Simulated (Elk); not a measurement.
MgTe:

```
Te Mg
1.0
     0.00000    2.97240    2.97240
     2.97240    0.00000    2.97240
     2.97240    2.97240    0.00000
Te Mg
1 1
Cartesian
  2.9724 2.9724 2.9724
  0.0000 0.0000 0.0000
```

The cell comes from a database or a generator and needn't be the stable form of this composition.

Base run:

| Quantity | Value |
| --- | --- |
| Program | Elk 11.2.3 (patched build) |
| Functional | LDA |
| Potentials or basis | APW+lo |
| rgkmax | 8 |
| k mesh | 8 × 8 × 8 |
| Occupations | fermi-dirac, width 0.05 eV |
| Spin | no spin polarisation |

Its results: band gap on the k mesh 0.36 eV, indirect (least direct gap 2.01 eV).

The run is repeated on the same cell with these changes: functional from LDA to PBEsol. What comes out?

Band gap on the k mesh 0.44 eV, indirect (least direct gap 2.12 eV).

Caveats: spin-orbit coupling is left out, which moves the levels of the heavy elements; some core charge leaks from the spheres.

Wall-clock times with 2 atoms in the input: PBEsol band structure, 24 s; LDA band structure, 25 s. They ran on 2 threads of Arm Neoverse N1. Launch command: `OMP_NUM_THREADS=2 elk`. This isn't a like-for-like benchmark. The hosts were shared with other jobs, which can slow a run.
